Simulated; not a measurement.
Computed with DFT PBE, scalar-relativistic, plane waves, PAW, and for the lanthanide a 4f-in-core norm-conserving potential. Cutoff 690 eV, Γ-centred meshes of about 0.25 Å⁻¹ or finer for metals and 0.3 Å⁻¹ for insulators (2π included), Gaussian smearing. No spin polarisation.

A is a structure of HoHg on record, a cell as deposited in COD. B is the lowest cell that a search over 22 trial structures found without seeing A, relaxed at this level.

A.

Space group Pm-3m (No. 221). a = 3.660 Å, b = 3.660 Å, c = 3.660 Å, α = 90.00°, β = 90.00°, γ = 90.00°
```csv
atom,site,symmetry,x,y,z
Ho,1b,m-3m,0.5000,0.5000,0.5000
Hg,1a,m-3m,0.0000,0.0000,0.0000
```

B.

Space group Pm-3m (No. 221). a = 3.697 Å, b = 3.697 Å, c = 3.697 Å, α = 90.00°, β = 90.00°, γ = 90.00°
```csv
atom,site,symmetry,x,y,z
Ho,1b,m-3m,0.5000,0.5000,0.5000
Hg,1a,m-3m,0.0000,0.0000,0.0000
```

Problem. Relax A in the same way. Is it the structure of B, and which is lower?

Solution. A relaxes into the same structure; its volume changes by 3.1 % to 25.27 Å³/atom. The two are level, and the search found it.

These runs have no spin–orbit coupling, which can matter for Hg. Some types were kept out of the candidates beforehand, so the set may lack a known form.

The lanthanide is trivalent by construction, without f bands, f moments or other valences.

Run times: 3 of the runs behind this (PBE cell relaxation; inputs of 2 atoms) took 35 to 47 s of wall time each, on one thread of Arm Neoverse V1. Launch command: `dft run input.yaml --threads 1 --pin off --max-ram 2816MiB --backend cpu --events-out ev --progress --plain --runs-dir out`. The hosts were shared with other jobs. The program was a development build.
